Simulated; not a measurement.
**Debugging a calculation of Zn2SeS**

Intended: Zn2SeS, PBE, plane waves and PAW. The input:

```yaml
crystal:
  lattice:
    - [1.9537496344, 1.1279978773, 6.383653157]
    - [-1.9537496344, 1.1279978773, 6.383653157]
    - [0.0, -2.2559957547, 6.383653157]
  atoms:
    - { symbol: Zn, position: [0.00374386, 0.00374386, 0.00374386] }
    - { symbol: Zn, position: [0.49637739, 0.49637739, 0.49637739] }
    - { symbol: Se, position: [0.62452694, 0.62452694, 0.62452694] }
    - { symbol: S, position: [0.12535081, 0.12535081, 0.12535081] }
basis:
  ecutwfc: 420
kpoints:
  mp_grid: { grid: [9, 9, 9] }
hamiltonian:
  xc: pbe
  functional: pbe
scf:
  occupations: { method: gaussian, width: 0.02 }
output:
  forces: true
  stress: true
  eigenvalues: true
```

The program printed:

```text
Error: YAML parse error: error: line 17 column 3: unknown field `functional`, expected one of xc, dispersion, noncollinear_xc, pseudopotentials, hubbard, deformation_potential_offset, integrals
  --> <input>:17:3
   |
15 | hamiltonian:
16 |   xc: pbe
17 |   functional: pbe
   |   ^ unknown field `functional`, expected one of xc, dispersion, noncollinear_xc, pseudopotentials, hubbard, deformation_potential_offset, integrals
18 | scf:
19 |   occupations: { method: gaussian, width: 0.02 }
   |
```

Problem. Which fault does the input hold?
A. Fixed occupations on a metal
B. Plain mixing at a large step in a long cell
C. One k-point for a metal
D. A key that the program doesn't know
E. A total moment locked at a wrong value

Solution. D. The parser takes only the keys that it knows. The cure is the key removed, its setting being given under the right name.

Mended input, as a difference:

```diff
 hamiltonian:
-  functional: pbe
```

Result of the mended run: a pressure of 2.27 GPa, a largest force of 0.040 eV/Å, a gap on the mesh of 1.49 eV.